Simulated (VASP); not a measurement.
# GaSe (P6_3/mmc) in VASP: a series of runs, part 3 of 4

VASP 6.6.1. The steps go on from the part before.

**4. Density of states, LDA**

The input, POSCAR:

```
GaSe
1.0
    3.7420000000      0.0000000000      0.0000000000
   -1.8710000000      3.2406670610      0.0000000000
    0.0000000000      0.0000000000     15.9190000000
Se Ga
4 4
Direct
    0.6666666667      0.3333333333      0.4000000000
    0.3333333333      0.6666666667      0.9000000000
    0.6666666667      0.3333333333      0.1000000000
    0.3333333333      0.6666666667      0.6000000000
    0.6666666667      0.3333333333      0.8230000000
    0.3333333333      0.6666666667      0.3230000000
    0.6666666667      0.3333333333      0.6770000000
    0.3333333333      0.6666666667      0.1770000000
```

The input, INCAR.step1:

```
SYSTEM = GaSe
  PREC = Accurate
  ENCUT = 520
  EDIFF = 1E-7
  ISMEAR = 0
  SIGMA = 0.02
  LREAL = .False.
  LASPH = .True.
  NELM = 80
  ALGO = Normal
  ISIF = 2
  LWAVE = .False.
  LCHARG = .True.
```

The input, KPOINTS.step1:

```
regular mesh
0
Gamma
  6 6 2
  0 0 0
```

The input, INCAR.step2:

```
SYSTEM = GaSe
  PREC = Accurate
  ENCUT = 520
  EDIFF = 1E-7
  ISMEAR = -5
  SIGMA = 0.02
  LREAL = .False.
  LASPH = .True.
  NELM = 80
  ALGO = Normal
  ISIF = 2
  LWAVE = .False.
  LCHARG = .False.
  LORBIT = 11
  NEDOS = 2001
  ICHARG = 11
```

The input, KPOINTS.step2:

```
regular mesh
0
Gamma
  9 9 3
  0 0 0
```

Potentials or basis: VASP PAW LDA potentials, release 64 (Se, Ga_d).

Started as:

```sh
> cat potpaw_LDA.64/Se/POTCAR potpaw_LDA.64/Ga_d/POTCAR > POTCAR
> cp INCAR.step1 INCAR
> cp KPOINTS.step1 KPOINTS
> mpirun -np 1 vasp_std > vasp.out
> cp INCAR.step2 INCAR
> cp KPOINTS.step2 KPOINTS
> mpirun -np 1 vasp_std > vasp.out
```

OUTCAR:

```text
SYSTEM = GaSe
   PREC = Accurate
   ENCUT = 520
   EDIFF = 1E-7
   ISMEAR = -5
   LREAL = .False.
   LASPH = .True.
   NELM = 80
   ISIF = 2
   LORBIT = 11
   ICHARG = 11

 ion  position               nearest neighbor table
   1  0.667  0.333  0.400-   6 2.48   6 2.48   6 2.48
   2  0.333  0.667  0.900-   5 2.48   5 2.48   5 2.48
   3  0.667  0.333  0.100-   8 2.48   8 2.48   8 2.48
   4  0.333  0.667  0.600-   7 2.48   7 2.48   7 2.48
   5  0.667  0.333  0.823-   7 2.32   2 2.48   2 2.48   2 2.48
   6  0.333  0.667  0.323-   8 2.32   1 2.48   1 2.48   1 2.48
   7  0.667  0.333  0.677-   5 2.32   4 2.48   4 2.48   4 2.48
   8  0.333  0.667  0.177-   6 2.32   3 2.48   3 2.48   3 2.48

  LATTYP: Found a hexagonal cell.
 ALAT       =     3.7420000000
 C/A-ratio  =     4.2541421700

  Lattice vectors:

 A1 = (   3.7420000000,   0.0000000000,   0.0000000000)
[... 1353 lines left out ...]

  FORCE on cell =-STRESS in cart. coord.  units (eV):
  Direction    XX          YY          ZZ          XY          YZ          ZX
  --------------------------------------------------------------------------------------
  -------------------------------------------------------------------------------------
  Total       -3.0040638     -3.0040638     -0.0165316      0.0000000     -0.0000000      0.0000000
  in kB      -24.9324957    -24.9324957     -0.1372056      0.0000000     -0.0000000      0.0000000
  external PRESSURE =     -16.6673990 kB  Pullay stress =       0.0000000 kB

 VOLUME and BASIS-vectors are now :
 -----------------------------------------------------------------------------
  energy-cutoff  :      520.00
  volume of cell :      193.04
      direct lattice vectors                 reciprocal lattice vectors
     3.742000000  0.000000000  0.000000000     0.267236772  0.154289222  0.000000000
    -1.871000000  3.240667061  0.000000000     0.000000000  0.308578444  0.000000000
     0.000000000  0.000000000 15.919000000     0.000000000  0.000000000  0.062818016

 POSITION                                       TOTAL-FORCE (eV/Angst)
 -----------------------------------------------------------------------------------
      1.87100      1.08022      6.36760         0.000000      0.000000     -0.539452
     -0.00000      2.16044     14.32710         0.000000     -0.000000     -0.539452
      1.87100      1.08022      1.59190         0.000000      0.000000      0.539452
     -0.00000      2.16044      9.55140         0.000000     -0.000000      0.539452
      1.87100      1.08022     13.10134         0.000000     -0.000000      1.223300
     -0.00000      2.16044      5.14184        -0.000000      0.000000      1.223300
      1.87100      1.08022     10.77716         0.000000     -0.000000     -1.223300
     -0.00000      2.16044      2.81766        -0.000000      0.000000     -1.223300
 -----------------------------------------------------------------------------------
    total drift:                               -0.000000      0.000000      0.000000

  FREE ENERGIE OF THE ION-ELECTRON SYSTEM (eV)
  ---------------------------------------------------
  free  energy   TOTEN  =       -35.2660775813 eV

  energy  without entropy=      -35.2660775813  energy(sigma->0) =      -35.26607758

 total charge

# of ion       s       p       d       tot
------------------------------------------
    1        1.477   2.329   0.030   3.836
    2        1.477   2.329   0.030   3.836
    3        1.477   2.329   0.030   3.836
    4        1.477   2.329   0.030   3.836
    5        0.915   0.768   9.993  11.676
    6        0.915   0.768   9.993  11.676
    7        0.915   0.768   9.993  11.676
    8        0.915   0.768   9.993  11.676
--------------------------------------------------
tot          9.566  12.389  40.092  62.047
```

OUTCAR.step1:

```text
SYSTEM = GaSe
   PREC = Accurate
   ENCUT = 520
   EDIFF = 1E-7
   ISMEAR = 0
   LREAL = .False.
   LASPH = .True.
   NELM = 80
[... 906 lines left out ...]
     -0.00000      2.16044      5.14184        -0.000000      0.000000      1.225865
      1.87100      1.08022     10.77716         0.000000     -0.000000     -1.225865
     -0.00000      2.16044      2.81766         0.000000      0.000000     -1.225865
 -----------------------------------------------------------------------------------
    total drift:                               -0.000000      0.000000      0.000000

  FREE ENERGIE OF THE ION-ELECTRON SYSTEM (eV)
  ---------------------------------------------------
  free  energy   TOTEN  =       -35.2358198928 eV

  energy  without entropy=      -35.2358198928  energy(sigma->0) =      -35.23581989
```

OSZICAR.step1:

```text
N       E                     dE             d eps       ncg     rms          rms(c)
DAV:   1     0.735367521808E+03    0.73537E+03   -0.34825E+04  1346   0.237E+03
DAV:   2     0.988504858506E+02   -0.63652E+03   -0.62003E+03  1348   0.631E+02
DAV:   3    -0.263610198709E+02   -0.12521E+03   -0.12020E+03  1552   0.188E+02
DAV:   4    -0.355386410871E+02   -0.91776E+01   -0.90814E+01  1463   0.515E+01
DAV:   5    -0.359252261093E+02   -0.38659E+00   -0.38459E+00  1683   0.991E+00    0.777E+00
DAV:   6    -0.353715916632E+02    0.55363E+00   -0.83940E-01  1738   0.131E+01    0.463E+00
DAV:   7    -0.352367761644E+02    0.13482E+00   -0.67691E-01  1459   0.397E+00    0.605E-01
DAV:   8    -0.352366496556E+02    0.12651E-03   -0.90503E-02  1416   0.284E+00    0.386E-01
DAV:   9    -0.352359100343E+02    0.73962E-03   -0.92482E-03  1627   0.795E-01    0.139E-01
DAV:  10    -0.352357950616E+02    0.11497E-03   -0.15782E-03  1569   0.250E-01    0.669E-02
DAV:  11    -0.352358243516E+02   -0.29290E-04   -0.31163E-04  1566   0.849E-02    0.236E-02
DAV:  12    -0.352358196990E+02    0.46526E-05   -0.41120E-05  1477   0.480E-02    0.202E-02
DAV:  13    -0.352358201226E+02   -0.42357E-06   -0.94360E-06  1563   0.140E-02    0.299E-03
DAV:  14    -0.352358198887E+02    0.23390E-06   -0.16185E-06  1522   0.114E-02    0.208E-03
DAV:  15    -0.352358198928E+02   -0.40873E-08   -0.21101E-07  1076   0.303E-03
   1 F= -.35235820E+02 E0= -.35235820E+02  d E =-.334640E-19
```

It took 3.4 min on 1 thread of Intel Xeon Platinum 8488C (Sapphire Rapids), shared host; peak memory 0.31 GiB.

Results:

```yaml
Valence_electrons_inside_the_program's_atomic_spheres: Se 3.84; Ga 11.68
```

States per cell in windows of 0.5 eV (zero at the valence-band top; states under -8 eV left out):
| from (eV) | total | Se1_p | Se2_p | Se3_p | Se4_p | Ga5_p | Ga6_p |
| --- | --- | --- | --- | --- | --- | --- | --- |
| -8.0 | 0.17 | 0.01 | 0.01 | 0.01 | 0.01 | 0.00 | 0.00 |
| -7.5 | 3.06 | 0.08 | 0.08 | 0.08 | 0.08 | 0.02 | 0.02 |
| -7.0 | 0.56 | 0.01 | 0.01 | 0.01 | 0.01 | 0.01 | 0.01 |
| -6.5 | 1.40 | 0.09 | 0.09 | 0.09 | 0.09 | 0.02 | 0.02 |
| -6.0 | 0.81 | 0.05 | 0.05 | 0.05 | 0.05 | 0.01 | 0.01 |
| -5.5 | 0.56 | 0.03 | 0.03 | 0.03 | 0.03 | 0.01 | 0.01 |
| -5.0 | 0.65 | 0.04 | 0.04 | 0.04 | 0.04 | 0.00 | 0.00 |
| -4.5 | 2.14 | 0.16 | 0.16 | 0.16 | 0.16 | 0.06 | 0.06 |
| -4.0 | 2.15 | 0.17 | 0.17 | 0.17 | 0.17 | 0.07 | 0.07 |
| -3.5 | 2.41 | 0.22 | 0.22 | 0.22 | 0.22 | 0.07 | 0.07 |
| -3.0 | 3.12 | 0.31 | 0.31 | 0.31 | 0.31 | 0.09 | 0.09 |
| -2.5 | 4.46 | 0.47 | 0.47 | 0.47 | 0.47 | 0.14 | 0.14 |
| -2.0 | 3.37 | 0.35 | 0.35 | 0.35 | 0.35 | 0.12 | 0.12 |
| -1.5 | 1.86 | 0.20 | 0.20 | 0.20 | 0.20 | 0.07 | 0.07 |
| -1.0 | 0.69 | 0.07 | 0.07 | 0.07 | 0.07 | 0.03 | 0.03 |
| -0.5 | 0.20 | 0.02 | 0.02 | 0.02 | 0.02 | 0.01 | 0.01 |
| 0.0 | 0.00 | 0.00 | 0.00 | 0.00 | 0.00 | 0.00 | 0.00 |
| 0.5 | 0.00 | 0.00 | 0.00 | 0.00 | 0.00 | 0.00 | 0.00 |
| 1.0 | 0.34 | 0.01 | 0.01 | 0.01 | 0.01 | 0.01 | 0.01 |
| 1.5 | 2.14 | 0.09 | 0.09 | 0.09 | 0.09 | 0.06 | 0.06 |
| 2.0 | 3.34 | 0.18 | 0.18 | 0.18 | 0.18 | 0.07 | 0.07 |
| 2.5 | 2.17 | 0.12 | 0.12 | 0.12 | 0.12 | 0.05 | 0.05 |
| 3.0 | 0.54 | 0.02 | 0.02 | 0.02 | 0.02 | 0.03 | 0.03 |
| 3.5 | 3.08 | 0.09 | 0.09 | 0.09 | 0.09 | 0.20 | 0.20 |
| 4.0 | 1.64 | 0.04 | 0.04 | 0.04 | 0.04 | 0.11 | 0.11 |
| 4.5 | 0.73 | 0.02 | 0.02 | 0.02 | 0.02 | 0.04 | 0.04 |
| 5.0 | 0.00 | 0.00 | 0.00 | 0.00 | 0.00 | 0.00 | 0.00 |
| 5.5 | 0.00 | 0.00 | 0.00 | 0.00 | 0.00 | 0.00 | 0.00 |

**5. Electric field gradients, LDA**

The input, INCAR:

```
SYSTEM = GaSe
PREC = Accurate
ENCUT = 520
EDIFF = 1E-8
ISMEAR = 0
SIGMA = 0.02
LREAL = .FALSE.
LASPH = .TRUE.
NELM = 80
ALGO = Fast
ISIF = 2
LWAVE = .FALSE.
LCHARG = .FALSE.
LEFG = .TRUE.
```

The input, KPOINTS:

```
Automatic mesh
0
G
  6 6 2
  0 0 0
```

POSCAR is that of step 4.

Potentials or basis: VASP PAW LDA potentials, release 64 (Se, Ga_d).

Started as:

```sh
> cat potpaw_LDA.64/Se/POTCAR potpaw_LDA.64/Ga_d/POTCAR > POTCAR
> mpirun -np 1 vasp_std > vasp.out
```

OUTCAR:

```text
SYSTEM = GaSe
   PREC = Accurate
   ENCUT = 520
   EDIFF = 1E-8
   ISMEAR = 0
   LREAL = .FALSE.
   LASPH = .TRUE.
   NELM = 80
   ISIF = 2

 ion  position               nearest neighbor table
   1  0.667  0.333  0.400-   6 2.48   6 2.48   6 2.48
   2  0.333  0.667  0.900-   5 2.48   5 2.48   5 2.48
   3  0.667  0.333  0.100-   8 2.48   8 2.48   8 2.48
   4  0.333  0.667  0.600-   7 2.48   7 2.48   7 2.48
   5  0.667  0.333  0.823-   7 2.32   2 2.48   2 2.48   2 2.48
   6  0.333  0.667  0.323-   8 2.32   1 2.48   1 2.48   1 2.48
   7  0.667  0.333  0.677-   5 2.32   4 2.48   4 2.48   4 2.48
   8  0.333  0.667  0.177-   6 2.32   3 2.48   3 2.48   3 2.48

  LATTYP: Found a hexagonal cell.
 ALAT       =     3.7420000000
 C/A-ratio  =     4.2541421700

  Lattice vectors:

 A1 = (   3.7420000000,   0.0000000000,   0.0000000000)
 A2 = (  -1.8710000000,   3.2406670610,   0.0000000000)
 A3 = (   0.0000000000,   0.0000000000,  15.9190000000)

Analysis of symmetry for initial positions (statically):
=====================================================================
 Subroutine PRICEL returns:
 Original cell was already a primitive cell.

 Routine SETGRP: Setting up the symmetry group for a
 hexagonal supercell.

 Subroutine GETGRP returns: Found 24 space group operations
 (whereof 12 operations were pure point group operations)
 out of a pool of 24 trial point group operations.

The static configuration has the point symmetry D_3d.
 The point group associated with its full space group is D_6h.

Analysis of symmetry for dynamics (positions and initial velocities):
=====================================================================
 Subroutine PRICEL returns:
 Original cell was already a primitive cell.

 Routine SETGRP: Setting up the symmetry group for a
 hexagonal supercell.

 Subroutine GETGRP returns: Found 24 space group operations
 (whereof 12 operations were pure point group operations)
 out of a pool of 24 trial point group operations.

The dynamic configuration has the point symmetry D_3d.
 The point group associated with its full space group is D_6h.

 Subroutine INISYM returns: Found 24 space group operations
 (whereof 12 operations are pure point group operations),
 and found     1 'primitive' translations

----------------------------------------------------------------------------------------

                                     Primitive cell

  volume of cell :     193.0430

  direct lattice vectors                    reciprocal lattice vectors
     3.742000000  0.000000000  0.000000000     0.267236772  0.154289222  0.000000000
    -1.871000000  3.240667061  0.000000000     0.000000000  0.308578444  0.000000000
     0.000000000  0.000000000 15.919000000     0.000000000  0.000000000  0.062818016

  length of vectors
     3.742000000  3.742000000 15.919000000     0.308578444  0.308578444  0.062818016

  position of ions in fractional coordinates (direct lattice)
     0.666666667  0.333333333  0.400000000
     0.333333333  0.666666667  0.900000000
     0.666666667  0.333333333  0.100000000
     0.333333333  0.666666667  0.600000000
     0.666666667  0.333333333  0.823000000
[... 113 lines left out ...]
   NGX = 13   NGY = 13   NGZ = 59

 number of electron      76.0000019 magnetization

 Free energy of the ion-electron system (eV)
  ---------------------------------------------------
  ext. energy  EPLUGINS =         0.00000000
  ---------------------------------------------------
  free energy    TOTEN  =       -35.23581989 eV

  energy without entropy =      -35.23581989  energy(sigma->0) =      -35.23581989

 E-fermi :   3.3964     XC(G=0):  -9.6944

 val. band max:        3.3039553573   @ k =   0.0000   0.0000   0.0000
 cond. band min:       4.2928012867   @ k =   0.0000   0.0000   0.0000
 fundamental gap:      0.9888459294
 Fermi energy:         3.3964000864

 k-point     1 :       0.0000    0.0000    0.0000
  band No.  band energies     occupation
      1     -12.0263      2.00000
      2     -12.0262      2.00000
      3     -11.8396      2.00000
      4     -11.8396      2.00000
      5     -11.8395      2.00000
      6     -11.8395      2.00000
[... 661 lines left out ...]
     44       7.2340      0.00000
     45       7.9640      0.00000

------------------------ aborting loop because EDIFF is reached ----------------------------------------

  FORCE on cell =-STRESS in cart. coord.  units (eV):
  Direction    XX          YY          ZZ          XY          YZ          ZX
  --------------------------------------------------------------------------------------
  -------------------------------------------------------------------------------------
  Total       -2.8986775     -2.8986775      0.0100374      0.0000000      0.0000000      0.0000000
  in kB      -24.0578328    -24.0578328      0.0833060      0.0000000      0.0000000      0.0000000
  external PRESSURE =     -16.0107865 kB  Pullay stress =       0.0000000 kB

 VOLUME and BASIS-vectors are now :
 -----------------------------------------------------------------------------
  energy-cutoff  :      520.00
  volume of cell :      193.04
      direct lattice vectors                 reciprocal lattice vectors
     3.742000000  0.000000000  0.000000000     0.267236772  0.154289222  0.000000000
    -1.871000000  3.240667061  0.000000000     0.000000000  0.308578444  0.000000000
     0.000000000  0.000000000 15.919000000     0.000000000  0.000000000  0.062818016

 POSITION                                       TOTAL-FORCE (eV/Angst)
 -----------------------------------------------------------------------------------
      1.87100      1.08022      6.36760         0.000000     -0.000000     -0.539863
     -0.00000      2.16044     14.32710        -0.000000      0.000000     -0.539863
      1.87100      1.08022      1.59190         0.000000     -0.000000      0.539863
     -0.00000      2.16044      9.55140        -0.000000     -0.000000      0.539863
      1.87100      1.08022     13.10134        -0.000000     -0.000000      1.225805
     -0.00000      2.16044      5.14184        -0.000000      0.000000      1.225805
      1.87100      1.08022     10.77716         0.000000      0.000000     -1.225805
     -0.00000      2.16044      2.81766        -0.000000     -0.000000     -1.225805
 -----------------------------------------------------------------------------------
    total drift:                               -0.000000      0.000000      0.000000

  FREE ENERGIE OF THE ION-ELECTRON SYSTEM (eV)
  ---------------------------------------------------
  free  energy   TOTEN  =       -35.2358198854 eV

  energy  without entropy=      -35.2358198854  energy(sigma->0) =      -35.23581989

 Electric field gradients (V/A^2)
---------------------------------------------------------------------
 ion       V_xx      V_yy      V_zz      V_xy      V_xz      V_yz
---------------------------------------------------------------------
   1      32.193    32.194   -64.387     0.001    -0.000     0.000
   2      32.193    32.194   -64.387     0.001     0.000    -0.000
   3      32.193    32.194   -64.387     0.001     0.000    -0.000
   4      32.193    32.194   -64.387     0.001    -0.000     0.000
   5      45.560    45.558   -91.118    -0.002    -0.000     0.000
   6      45.560    45.558   -91.118    -0.002     0.000    -0.000
   7      45.560    45.558   -91.118    -0.002     0.000    -0.000
   8      45.560    45.558   -91.118    -0.002    -0.000     0.000
---------------------------------------------------------------------

 Electric field gradients after diagonalization (V/A^2)
 (convention: |V_zz| > |V_xx| > |V_yy|)
----------------------------------------------------------------------
 ion       V_xx      V_yy      V_zz     asymmetry (V_yy - V_xx)/ V_zz
----------------------------------------------------------------------
   1      32.194    32.193   -64.387       0.000
   2      32.194    32.193   -64.387       0.000
   3      32.194    32.193   -64.387       0.000
   4      32.194    32.193   -64.387       0.000
   5      45.561    45.557   -91.118       0.000
   6      45.561    45.557   -91.118       0.000
   7      45.561    45.557   -91.118       0.000
   8      45.561    45.557   -91.118       0.000
----------------------------------------------------------------------

           NMR quadrupolar parameters

 Cq : quadrupolar parameter    Cq=e*Q*V_zz/h
 eta: asymmetry parameters     (V_yy - V_xx)/ V_zz
 Q  : nuclear electric quadrupole moment in mb (millibarn)
----------------------------------------------------------------------
 ion       Cq(MHz)       eta       Q (mb)
----------------------------------------------------------------------
   1      -0.156       0.000       1.000
   2      -0.156       0.000       1.000
   3      -0.156       0.000       1.000
   4      -0.156       0.000       1.000
   5      -0.220       0.000       1.000
   6      -0.220       0.000       1.000
   7      -0.220       0.000       1.000
   8      -0.220       0.000       1.000
----------------------------------------------------------------------
```

Wall time 2.6 min (1 thread of Intel Xeon Platinum 8488C (Sapphire Rapids), shared host); peak memory 0.27 GiB.

Results:

| Quantity | Value |
| --- | --- |
| Free energy | -35.2358 eV |
| Pressure | -1.6 GPa |
| Largest force | 1.226 eV/Å |
| Band gap on the k mesh | 0.99 eV, direct |

Forces in eV/Å, atoms in the order of the input:
```
Se   0.000  0.000 -0.540
Se   0.000  0.000 -0.540
Se   0.000  0.000  0.540
Se   0.000  0.000  0.540
Ga   0.000  0.000  1.226
Ga   0.000  0.000  1.226
Ga   0.000  0.000 -1.226
Ga   0.000  0.000 -1.226
```

Stress tensor (GPa, compression positive):
```
-2.41  0.00  0.00
 0.00 -2.41  0.00
 0.00  0.00  0.01
```

Electric field gradients, principal values (V/Å²):
```
atom     Vxx     Vyy      Vzz
1 Se  32.193  32.194  -64.387
2 Se  32.193  32.194  -64.387
3 Se  32.193  32.194  -64.387
4 Se  32.193  32.194  -64.387
5 Ga  45.557  45.561  -91.118
6 Ga  45.557  45.561  -91.118
7 Ga  45.557  45.561  -91.118
8 Ga  45.557  45.561  -91.118
```

Caveat: forces of over 1 eV/Å show positions far from the minimum, so gaps and moduli don't describe the material at rest. A k mesh can miss the band edges.

[end of part 3 of 4]
